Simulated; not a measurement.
# AlIr (Pm-3m) in the unnamed code: further runs

One crystal, AlIr, is run at these levels: PBE; tasks: band structure, single point, equation of state.

Everything below comes from runs of the unnamed code. Logs are shortened: lines on timing, memory, paths and dates and some standing lists are left out, and cuts for length are marked.

## 1. Starting point

It takes space group Pm-3m (No. 221, cubic). The conventional cell has a = 2.995 Å, b = 2.995 Å, c = 2.995 Å, α = 90.00°, β = 90.00°, γ = 90.00°. Around Ir (site symmetry m-3m) lie 8 Al at 2.59 Å. Al (site symmetry m-3m) is surrounded by 8 Ir at 2.59 Å.

The cell comes from a database or a generator and needn't be the stable form of this composition.

## 2. Band structure, PBE

input.yaml

```yaml
crystal:
  lattice:
    - [2.99455485, 0.0, 0.0]
    - [0.0, 2.99455485, 0.0]
    - [0.0, 0.0, 2.99455485]
  atoms:
    - { symbol: Ir, position: [0.5, 0.5, 0.5] }
    - { symbol: Al, position: [0.0, 0.0, 0.0] }
hamiltonian:
  xc: pbe
  pseudopotentials: { kind: paw, source: jth }
kpoints:
  mp_grid: { grid: [9, 9, 9] }
  band_path:
    path:
      - [[0.0, 0.0, 0.0], [0.0, 0.5, 0.0], [0.5, 0.5, 0.0], [0.0, 0.0, 0.0], [0.5, 0.5, 0.5], [0.0, 0.5, 0.0]]
      - [[0.5, 0.5, 0.0], [0.5, 0.5, 0.5]]
    npoints: 14
scf:
  occupations: { method: fermi_dirac, width: 0.05 }
  n_extra_bands: 6
output:
  forces: true
  stress: true
  eigenvalues: true
  fatbands: true
```

Potentials or basis: JTH PAW.

Launch:

```console
$ dft run input.yaml --threads 2 --pin off --max-ram 5632MiB --backend cpu --events-out ev --progress --plain --runs-dir out
```

The log of the run:

```text
Warning: the checks of this Ir dataset prove no rule for summing its radial tables, as where they were carried onto another mesh than they were made on, and Gregory's rule is taken, under which a leading mesh point left out moves its sums only by what lay on the interval it spanned. That does not make them correct, and they differ from Quantum ESPRESSO's on this file; a re-export a fraction of a mesh step off can move them. hamiltonian.pseudopotentials.radial_quadrature: simpson_from_first_knot sums it by `pw.x`'s rule; on a PAW file no value gives `pw.x`'s numbers. What more to know: hamiltonian.pseudopotentials.radial_quadrature, in the input reference
Warning: the checks of this Al dataset prove no rule for summing its radial tables, as where they were carried onto another mesh than they were made on, and Gregory's rule is taken, under which a leading mesh point left out moves its sums only by what lay on the interval it spanned. That does not make them correct, and they differ from Quantum ESPRESSO's on this file; a re-export a fraction of a mesh step off can move them. hamiltonian.pseudopotentials.radial_quadrature: simpson_from_first_knot sums it by `pw.x`'s rule; on a PAW file no value gives `pw.x`'s numbers. What more to know: hamiltonian.pseudopotentials.radial_quadrature, in the input reference
Warning: RAYON_NUM_THREADS=2 ignored (pool sized by the plan → 2); use --threads N
Ir: projections on atomic orbitals take those of the free atom [Kr 4d10 4f14 5s2] 5p6 5d7 6s2, of charge +0.00 (hamiltonian.pseudopotentials.projection_atoms); the dataset's partial waves leave at most 1.0e-4 of an orbital's norm unspanned inside its sphere
scf.n_extra_bands = 6 over 9 filled bands (N_el = 18.0): the run solves 15 bands
Engine: dft, x86_64-unknown-linux-gnu
Pseudopotentials: kind: paw
Pseudopotential: Ir, paw, valence charge 15, recommended cutoff 720 eV (normal), Ir.paw
Pseudopotential: Al, paw, valence charge 3, recommended cutoff 570 eV (normal), Al.paw
Functional definition: PBE
  parameter kappa = 0.804
  parameter beta = 0.06672455060314922
  exchange = pbe_x(kappa = kappa, mu = beta*pi^2/3)
  correlation = pbe_c(beta = beta)
Crystal: 2 atoms, lattice volume = 26.853 Å³
Basis set: ecut = 720 eV, 1189 PW (Γ), exchange–correlation on 54×54×54 points (8 copies of the dense FFT grid, shifted against one another)
Bands: 15, of which v1, the nominal top of the filled ones, is band 9 counted from 1 (8 counted from 0)
Symmetry: 48 space group operations
Space group: Pm-3m (ITA 221), of the structure as read, at distance tolerance 3.0e-5 Å
k-points: 35 of 729
Non-local potential: Ir, projectors of the file, l = 0: 2, l = 1: 2, l = 2: 2
Non-local potential: Al, projectors of the file, l = 0: 2, l = 1: 2
PAW form: soft (Blöchl's): semilocal exchange-correlation on the pseudo side does not see the compensation charge
PAW one-centre angular grid: Ir, 590 points (default); XC on 64 Gauss nodes
PAW one-centre angular grid: Al, 110 points (default); XC on 64 Gauss nodes
Initial density: superposition of atomic densities (chi_scale 0.1, normalization cell, long waves kept (reshape's long-wave potential 0.00 eV rms))
Initial wavefunctions: pseudopotential atomic-orbital guess
Functional: x = pbe(κ = 0.804, μ = 0.2195149727645171), c = pbe(β = 0.06672455060314922)
SCF iter   1: F=—  HF=-11699.468404 eV  |F-HF|=—  |Δ(HF+E_count)|=         —  Δρ=1.06e-1  dr2=3.52e0  ethr=3.10e-3  ⟨swp⟩=13.1  Hψ=5469  notcnv=0  defer=8
preconditioner: auto → none  [insulator: Δε(μ)=0.272 eV  Ē_g=11.258 eV  σ=0.050 eV  W_gap=0.87  n_scr=6 (ndim 8)  ℏωp=24.8 eV  f_vac=0.003  D(μ)=0.07/eV (n_scr^D=0)  ε∞_Penn≈5.9]
SCF iter   2: F=—  HF=-11698.676600 eV  |F-HF|=—  |Δ(HF+E_count)|=   7.92e-1  Δρ=3.07e-2  dr2=2.57e-1  ethr=3.10e-3  ⟨swp⟩=2.4  Hψ=1200  notcnv=0  defer=41
SCF iter   3: F=—  HF=-11698.618592 eV  |F-HF|=—  |Δ(HF+E_count)|=   5.80e-2  Δρ=4.10e-3  dr2=2.65e-3  ethr=1.43e-3  ⟨swp⟩=2.6  Hψ=818  notcnv=0  defer=41
SCF iter   4: F=—  HF=-11698.618059 eV  |F-HF|=—  |Δ(HF+E_count)|=   5.32e-4  Δρ=2.54e-4  dr2=1.69e-5  ethr=1.47e-5  ⟨swp⟩=2.8  Hψ=892  notcnv=0  defer=41
SCF iter   5: F=—  HF=-11698.618083 eV  |F-HF|=—  |Δ(HF+E_count)|=   2.39e-5  Δρ=5.14e-5  dr2=5.92e-7  ethr=9.37e-8  ⟨swp⟩=3.0  Hψ=919  notcnv=0  defer=41
SCF iter   6: F=-11698.618083 eV  HF=-11698.618083 eV  |F-HF|=5.22e-9  |Δ(HF+E_count)|=   5.46e-8  Δρ=4.12e-6  dr2=2.88e-9  ethr=5.56e-10  ⟨swp⟩=11.7  Hψ=3173  notcnv=0
SCF 1 converged in 6 iterations: F = -11698.618083 eV  dr2 = 2.88e-9
NSCF: frozen V_eff on 86 k-points
SCF converged after 6 iterations
Free energy (F): -11698.618083 eV
Harris-Foulkes:  -11698.618083 eV  (|F-HF|=5.22e-9)
Internal energy: -11698.614280 eV  (E = F + TS)
E sigma→0 (E₀):  -11698.616182 eV
Entropy (-TS):   -0.003803 eV (-1.901 meV/atom)
Fermi energy:    18.600044 eV
--- Per-component energies (eV) ---
  E_band       = -19.407539
  E_kinetic    = 290.280565
  E_local      = -1159.915909  (includes V_loc(G=0)·N_el)
  E_nonlocal   = 452.481200
  E_hartree    = 392.965628
  E_xc         = -129.023784
  E_vxc        = -152.478175  (∫ρ·V_xc dr)
  E_paw        = -9775.588790  (= ΣΔE_a)
  E_vpaw       = -235.708372  (= ΣTr[D̂ρ^β])
  E_aug_tail   = 0.000049  (compensation charges beyond the density's cutoff)
  E_ewald      = -1769.813240
  E_smearing   = -0.003803  (= −TS)
  E_closure    = -0.000000  (closes the sum)
  Σ components = -11698.618083   (vs F -11698.618083, Δ=0.00e0)
--- Forces (eV/Å), atoms counted from 1 ---
  atom   1  Ir    -0.00000000     0.00000000    -0.00000000
  atom   2  Al    -0.00000000    -0.00000000    -0.00000000
  max |Σ_I F_I| component: 1.54e-30 eV/Å
--- Stress (GPa, compression-positive) ---
        4.776752       0.000000       0.000000
        0.000000       4.776752       0.000000
        0.000000       0.000000       4.776752
  P = ⅓ Tr σ = 4.7768 GPa (47.768 kbar)
--- Band table (eV; the first three rows and the last of 35) ---
  k-point 0: bands = ["-30.9673", "-30.9673", "-30.9673", "6.3591", "12.8093", "12.8093", "16.8491", "16.8491", "16.8491", "22.8730", "22.8730", "22.8730", "24.5849", "28.5321", "28.5321"]
  k-point 1: bands = ["-30.9858", "-30.9658", "-30.9658", "6.6082", "12.8905", "12.9025", "16.5392", "16.5392", "16.8807", "21.7806", "23.3666", "23.3666", "24.5850", "27.8972", "29.0642"]
  k-point 2: bands = ["-31.0326", "-30.9620", "-30.9620", "7.3252", "13.0105", "13.1070", "15.8911", "15.8911", "16.9621", "20.0541", "24.5610", "24.5610", "24.5852", "26.5739", "29.4789"]
  k-point 34: bands = ["-31.0875", "-31.0872", "-31.0872", "11.7773", "11.9883", "11.9883", "17.9632", "17.9632", "19.3870", "20.0033", "21.1445", "21.1445", "24.5820", "25.6400", "26.4142"]
```

bands.tsv:

```text
# k_distance	band_0	band_1	band_2	band_3	band_4	band_5	band_6	band_7	band_8	band_9	band_10	band_11	band_12	band_13	band_14
# fermi_ev = 18.600044
# lock_threshold_ev = 1e-12
[... 95 lines left out ...]
7.631967	-49.693854	-49.693854	-49.662961	-7.037827	-6.406108	-6.406108	-1.947680	-0.110161	1.229313	1.229313	1.794081	2.380455	5.984734	7.691148	8.590635
7.706903	-49.692609	-49.692609	-49.674720	-6.912078	-6.545584	-6.545584	-1.313035	-0.101478	1.474225	1.561560	1.561560	2.323118	5.983768	7.679592	7.972938
7.781839	-49.691672	-49.691672	-49.683555	-6.812739	-6.645953	-6.645953	-0.724559	-0.094933	1.233289	1.824135	1.824135	2.227556	5.981759	7.241386	7.673810
7.856775	-49.691090	-49.691090	-49.689035	-6.748803	-6.706474	-6.706474	-0.270438	-0.090864	1.083285	1.994692	1.994692	2.112960	5.978282	6.760693	7.671293
7.931710	-49.690895	-49.690895	-49.690895	-6.726708	-6.726708	-6.726708	-0.089486	-0.089486	1.032315	2.054119	2.054119	2.054119	5.975317	6.592811	7.670606
```

Wall time 2.4 s (2 threads of Intel Xeon at 2.70GHz, shared host); peak memory 0.32 GiB.

Results:

- Free energy: -11698.6181 eV
- Pressure: 4.8 GPa
- Band gap on the k mesh: none (metal or under the smearing width)

Levels at the corners of the path, in eV from the Fermi level:
| point | band 7 | band 8 | band 9 | band 10 | band 11 | band 12 |
| --- | --- | --- | --- | --- | --- | --- |
| Γ | -1.75 | -1.75 | -1.75 | 4.27 | 4.27 | 4.27 |
| X | -3.68 | -3.68 | -1.47 | 0.30 | 5.90 | 5.99 |
| M | -3.23 | -3.21 | -3.21 | -0.20 | 2.29 | 5.16 |
| Γ | -1.75 | -1.75 | -1.75 | 4.27 | 4.27 | 4.27 |
| R | -0.09 | -0.09 | 1.03 | 2.05 | 2.05 | 2.05 |
| X | -3.68 | -3.68 | -1.47 | 0.30 | 5.90 | 5.99 |
| M | -3.23 | -3.21 | -3.21 | -0.20 | 2.29 | 5.16 |
| R | -0.09 | -0.09 | 1.03 | 2.05 | 2.05 | 2.05 |

Caveat: spin-orbit coupling is left out, which moves the levels of the heavy elements.

## 3. Single point, PBE, 12.62 Å³/atom (volume scaled by 0.94)

input.yaml

```yaml
crystal:
  lattice:
    - [2.9334243328, 0.0, 0.0]
    - [0.0, 2.9334243328, 0.0]
    - [0.0, 0.0, 2.9334243328]
  atoms:
    - { symbol: Ir, position: [0.5, 0.5, 0.5] }
    - { symbol: Al, position: [0.0, 0.0, 0.0] }
hamiltonian:
  xc: pbe
  pseudopotentials: { kind: nc, accuracy: standard }
kpoints:
  mp_grid: { grid: [9, 9, 9] }
scf:
  occupations: { method: fermi_dirac, width: 0.05 }
output:
  forces: true
  stress: true
  eigenvalues: true
```

Potentials or basis: PseudoDojo standard (PBE files).

Launch:

```console
$ dft run input.yaml --threads 2 --pin off --max-ram 5632MiB --backend cpu --events-out ev --progress --plain --runs-dir out
```

Wall time 1.4 s (2 threads of Intel Xeon at 2.70GHz, shared host); peak memory 0.33 GiB.

The run converged. Its results:

```yaml
Free_energy: -3198.4347 eV
Pressure: 22.4 GPa
Band_gap_on_the_k_mesh: none (metal or under the smearing width)
```

## 4. Single point, PBE, 12.89 Å³/atom (volume scaled by 0.96)

Edit input.yaml of step 3 so:

```diff
@@ -2,5 +2,5 @@
   lattice:
-    - [2.9334243328, 0.0, 0.0]
-    - [0.0, 2.9334243328, 0.0]
-    - [0.0, 0.0, 2.9334243328]
+    - [2.9540829313, 0.0, 0.0]
+    - [0.0, 2.9540829313, 0.0]
+    - [0.0, 0.0, 2.9540829313]
   atoms:
@@ -19 +19,5 @@
   eigenvalues: true
+  write_density: true
+  write_potential: true
+  elf: true
+  volumetric_format: npy
```

Launch:

```console
$ dft run input.yaml --threads 2 --pin off --max-ram 5632MiB --backend cpu --events-out ev --progress --plain --runs-dir out
```

It took 1.6 s on 2 threads of Intel Xeon at 2.70GHz, shared host; peak memory 0.33 GiB.

The run converged. Its results:

- Free energy: -3198.4984 eV
- Pressure: 15.8 GPa
- Band gap on the k mesh: none (metal or under the smearing width)

## 5. Single point, PBE, 13.16 Å³/atom (volume scaled by 0.98)

Edit input.yaml of step 4 so:

```diff
@@ -2,5 +2,5 @@
   lattice:
-    - [2.9540829313, 0.0, 0.0]
-    - [0.0, 2.9540829313, 0.0]
-    - [0.0, 0.0, 2.9540829313]
+    - [2.9744565609, 0.0, 0.0]
+    - [0.0, 2.9744565609, 0.0]
+    - [0.0, 0.0, 2.9744565609]
   atoms:
@@ -19,5 +19 @@
   eigenvalues: true
-  write_density: true
-  write_potential: true
-  elf: true
-  volumetric_format: npy
```

Launch:

```console
$ dft run input.yaml --threads 2 --pin off --max-ram 5632MiB --backend cpu --events-out ev --progress --plain --runs-dir out
```

Run time: 1.2 s. Hardware: 2 threads of Intel Xeon at 2.70GHz, shared host; peak memory 0.33 GiB.

It converged, with:

| Quantity | Value |
| --- | --- |
| Free energy | -3198.5412 eV |
| Pressure | 9.9 GPa |
| Band gap on the k mesh | none (metal or under the smearing width) |

## 6. Single point, PBE, 13.43 Å³/atom

Edit input.yaml of step 5 so:

```diff
@@ -2,5 +2,5 @@
   lattice:
-    - [2.9744565609, 0.0, 0.0]
-    - [0.0, 2.9744565609, 0.0]
-    - [0.0, 0.0, 2.9744565609]
+    - [2.99455485, 0.0, 0.0]
+    - [0.0, 2.99455485, 0.0]
+    - [0.0, 0.0, 2.99455485]
   atoms:
@@ -19 +19,5 @@
   eigenvalues: true
+  write_density: true
+  write_potential: true
+  elf: true
+  volumetric_format: npy
```

Potentials or basis: PseudoDojo standard (PBE files).

Launch:

```console
$ dft run input.yaml --threads 2 --pin off --max-ram 5632MiB --backend cpu --events-out ev --progress --plain --runs-dir out
```

Wall time 1.6 s (2 threads of Intel Xeon at 2.70GHz, shared host); peak memory 0.33 GiB.

Results (log left out):

| Item | Value |
| --- | --- |
| Free energy | -3198.5653 eV |
| Pressure | 4.6 GPa |
| Band gap on the k mesh | none (metal or under the smearing width) |

## 7. Single point, PBE, 13.70 Å³/atom (volume scaled by 1.02)

Edit input.yaml of step 6 so:

```diff
@@ -2,5 +2,5 @@
   lattice:
-    - [2.99455485, 0.0, 0.0]
-    - [0.0, 2.99455485, 0.0]
-    - [0.0, 0.0, 2.99455485]
+    - [3.014386917, 0.0, 0.0]
+    - [0.0, 3.014386917, 0.0]
+    - [0.0, 0.0, 3.014386917]
   atoms:
```

Launch:

```console
$ dft run input.yaml --threads 2 --pin off --max-ram 5632MiB --backend cpu --events-out ev --progress --plain --runs-dir out
```

It took 1.5 s on 2 threads of Intel Xeon at 2.70GHz, shared host; peak memory 0.34 GiB.

It converged, with:

| Quantity | Value |
| --- | --- |
| Free energy | -3198.5725 eV |
| Pressure | -0.2 GPa |
| Band gap on the k mesh | none (metal or under the smearing width) |

## 8. Single point, PBE, 13.96 Å³/atom (volume scaled by 1.04)

Edit input.yaml of step 7 so:

```diff
@@ -2,5 +2,5 @@
   lattice:
-    - [3.014386917, 0.0, 0.0]
-    - [0.0, 3.014386917, 0.0]
-    - [0.0, 0.0, 3.014386917]
+    - [3.0339614065, 0.0, 0.0]
+    - [0.0, 3.0339614065, 0.0]
+    - [0.0, 0.0, 3.0339614065]
   atoms:
```

Launch:

```console
$ dft run input.yaml --threads 2 --pin off --max-ram 5632MiB --backend cpu --events-out ev --progress --plain --runs-dir out
```

Wall time 1.6 s (2 threads of Intel Xeon at 2.70GHz, shared host); peak memory 0.34 GiB.

It converged, with:

```
Free energy            : -3198.5647 eV
Pressure               : -4.4 GPa
Band gap on the k mesh : none (metal or under the smearing width)
```

## 9. Single point, PBE, 14.23 Å³/atom (volume scaled by 1.06)

Edit input.yaml of step 8 so:

```diff
@@ -2,5 +2,5 @@
   lattice:
-    - [3.0339614065, 0.0, 0.0]
-    - [0.0, 3.0339614065, 0.0]
-    - [0.0, 0.0, 3.0339614065]
+    - [3.0532865225, 0.0, 0.0]
+    - [0.0, 3.0532865225, 0.0]
+    - [0.0, 0.0, 3.0532865225]
   atoms:
```

Potentials or basis: PseudoDojo standard (PBE files).

Launch:

```console
$ dft run input.yaml --threads 2 --pin off --max-ram 5632MiB --backend cpu --events-out ev --progress --plain --runs-dir out
```

Run time: 1.9 s. Hardware: 2 threads of Intel Xeon at 2.70GHz, shared host; peak memory 0.34 GiB.

The run converged. Its results:

```yaml
Free_energy: -3198.5434 eV
Pressure: -8.2 GPa
Band_gap_on_the_k_mesh: none (metal or under the smearing width)
```

## 10. Equation of state, PBE

Potentials or basis: PseudoDojo standard.

This step only gathers the single runs of the series.

What came out:

```yaml
Equilibrium_volume: 13.69 Å³/atom
Bulk_modulus: 229 GPa
Pressure_derivative_of_the_bulk_modulus: 4.6
```

Energy against volume, from the lowest point:
```csv
volume (Å³/atom),energy (meV/atom)
12.621,68.91
12.890,37.04
13.158,15.64
13.427,3.62
13.695,0.00
13.964,3.91
14.232,14.55
```

The run has no spin-orbit coupling, so splittings on Ir are missing.
